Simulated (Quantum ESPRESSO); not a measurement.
# HgS under changes of volume

One of the cells (21.736 Å³/atom); the others are scaled copies at fixed shape and fractional positions:

```
CELL_PARAMETERS angstrom
0.00000 2.79076 2.79076
2.79076 0.00000 2.79076
2.79076 2.79076 0.00000
ATOMIC_POSITIONS crystal
Hg 0.00000 0.00000 0.00000
S 0.50000 0.50000 0.50000
```

Measurements of this composition are mostly on another form, of space group No. 152.

| Property | Result |
| --- | --- |
| Program | Quantum ESPRESSO 7.5 |
| Functional | rev-vdW-DF2 |
| Potentials or basis | PseudoDojo 0.4.1 SR PBE standard |
| Cutoff | 898 eV |
| Density cutoff | 3592 eV |
| k mesh | 8 × 8 × 8 |
| Occupations | fermi-dirac, width 0.05 eV |
| Spin | no spin polarisation |

```tsv
volume (Å³/atom)	energy over the lowest point (meV/atom)	pressure (GPa)
20.431	4.22	2.4
20.866	0.00	0.7
21.301	0.11	-0.8
21.736	4.04	-2.1
22.170	11.32	-3.3
22.605	21.57	-4.3
23.040	?	?
```

**Question.** What does the run at 23.040 Å³/atom give?

**Answer.** Energy over the lowest point 34.41 meV/atom; pressure -5.2 GPa.

Worked out: A Birch-Murnaghan fit of order 3 (a polynomial in V^(-2/3)) to the other rows has its minimum at 21.07 Å³/atom with B0 = V·E''(V) = 73 GPa and B' = 5.1. It gives 34.43 meV/atom at 23.040 Å³/atom, against the run's 34.41, and -dE/dV = -5.2 GPa, against -5.2.

Energies are extrapolated to zero smearing.

Caveats: the potentials were made for another functional, which shifts forces and pressure.

Cost: 7 timed runs behind this (rev-vdW-DF2 single point; inputs of 2 atoms) needed 75 to 77 s of wall time each (median 76 s), on one thread of Arm Neoverse V2. Launch command: `OMP_NUM_THREADS=1 pw.x -in pw.in > pw.out`. The hosts were shared, so the times are rough.
